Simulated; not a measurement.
**TiHg: pressure against volume**

TiHg, P4/mmm, a = 2.985 Å, c = 4.109 Å. The structure is a COD entry; whether it is the stable form wasn't checked. The program: r2SCAN, PAW, 500 eV, Γ-centred 14×14×10 mesh on 2 atoms, Gaussian smearing 0.10 eV; no spin polarisation. Shape and atoms are relaxed at each volume; pressure is positive in compression.

```
V (Å³/atom) P (GPa)
     17.205        ?
     17.754     3.91
     18.303    -0.01
     18.852    -3.30
     19.401    -6.05
```

Problem. Take V0 = 18.303 Å³/atom, count pressures from its P0 = -0.01 GPa, fit the third-order Birch–Murnaghan form to the other rows, and predict the missing pressure.

Solution. With the Eulerian strain f = ½[(V0/V)^(2/3) − 1] and y = (P − P0)/[3f(1 + 2f)^(5/2)], the form is the line y = B0 + 1.5 B0 (B0′ − 4) f. Rows (f, y): 0.01026, 121.0; -0.00975, 118.2; -0.01905, 116.5. Means f = -0.006180, y = 118.57; Σ(Δf)² = 0.0004487, ΣΔfΔy = 0.06791; the slope is their ratio. y = 119.5 + 151.4 f GPa, so B0 = 119.5 GPa and B0′ = 4 + 2 × (151.4)/(3 × 119.5) = 4.84. At V = 17.205, f = 0.02105, y = 122.69 and P = 8.58 GPa. The run gave 8.58 GPa, the same to the digits shown. The form still works here, 33 % of the fitted range beyond its end.

Spin–orbit coupling is left out, which can shift energies with elements as heavy as these.

Wall-clock times with 2 atoms in the input, where recorded: r2SCAN fixed-volume relaxation (4 runs), 41 to 60 s each; r2SCAN cell relaxation, 1.7 min. They ran on one thread of Arm Neoverse V1. This isn't a like-for-like benchmark. The hosts were shared, so the times are rough. The program was a development build.
